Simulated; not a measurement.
RuP2 (Pnnm) from a database of computed structures, relaxed with r2SCAN, was run in a plane-wave code under altered settings. All numbers are computed, without spin polarisation but where a row says otherwise.

```xyz
6
Lattice="5.1167 0.0000 0.0000 0.0000 5.9023 0.0000 0.0000 0.0000 2.8961" Properties=species:S:1:pos:R:3 pbc="T T T"
P     1.7252    5.1559    1.4480
P     3.3916    0.7464    1.4480
P     0.8332    2.2047    0.0000
P     4.2835    3.6976    0.0000
Ru    2.5584    2.9512    1.4480
Ru    0.0000    0.0000    0.0000
```

The base run's other keys:
```yaml
kpoints:
  mp_grid: { grid: [2, 2, 4] }
hamiltonian:
  xc: hse06
scf:
  occupations: { method: fixed }
  n_extra_bands: 5
```

It takes 19 iterations with 1699 plane waves at 420 eV and 12 k points, and leaves a mean stress of -4.21 GPa. The gap over this mesh is 1.119 eV. It ran on 4 threads of Intel(R) Xeon(R) Processor @ 2.50GHz (Skylake/Cascade Lake), with other jobs on the host.

Outcomes, with energy and stress as changes against the base:
```tsv
setting	outcome	ΔF (meV/atom)	Δ mean stress (GPa)	gap on the mesh (eV)	iterations	wall time
PBE hybrid, exx coeff 0.2, unscreened	converged	–	+1.1	1.526	19	45 s
basis.ecutwfc: 750	converged	-1.9	0.0	1.120	18	100 s
```
A dash marks a value that wasn't obtained or can't be compared. Stress is positive in compression. The base took 45 s. The base's mesh is coarse for a hybrid, so its own values aren't converged.

- PBE hybrid, exx coeff 0.2, unscreened. That is 20 % exact exchange, at all ranges, against HSE06's 25 % screened at 0.208 1/Å. The mean stress moves by +1.1 GPa and the gap on the mesh by +0.407 eV (to 1.526). Totals of different functionals aren't comparable.
- basis.ecutwfc: 750. 4113 plane waves in place of 1699. The free energy moves by -1.9 meV an atom, the mean stress by 0.0 GPa and the gap on the mesh by +0.001 eV (to 1.120). The base cutoff was converged to that degree.

Spin-orbit coupling is left out.

The stress of a hybrid is loosely converged in these runs.

The meshes of the hybrids are coarse, so their gaps aren't converged to the digits shown.
